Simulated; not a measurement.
A plane-wave DFT run (scalar-relativistic PAW potentials unless the input names others): input and command.

```yaml
crystal:
  lattice:
    - [-1.616385, 1.616385, 1.641]
    - [1.616385, -1.616385, 1.641]
    - [1.616385, 1.616385, -1.641]
  atoms:
    - { symbol: Ti, position: [0.0, 0.0, 0.0] }
basis:
  ecutwfc: 420
kpoints:
  mp_grid: { grid: [20, 20, 20] }
hamiltonian:
  xc: lda
scf:
  occupations: { method: gaussian, width: 0.15 }
  max_iter: 100
output:
  forces: true
  eigenvalues: true
  stress: true
magnetization:
  spin_polarized: 2.5
```

```bash
dft run input.yaml --threads 1 --pin off --max-ram 2560MiB --backend cpu --events-out ev --progress --plain --runs-dir out
```

Problem. What will the program do with this input?

Solution. The program refuses it, because of a value of the wrong type (magnetization.spin_polarized: not typed → 2.5). Without that key it is accepted.

Abridged log:
```
Error: YAML parse error: error: line 22 column 19: invalid boolean (strict mode expects true/false)
  --> <input>:22:19
   |
20 |   stress: true
21 | magnetization:
22 |   spin_polarized: 2.5
   |                   ^ invalid boolean (strict mode expects true/false)
```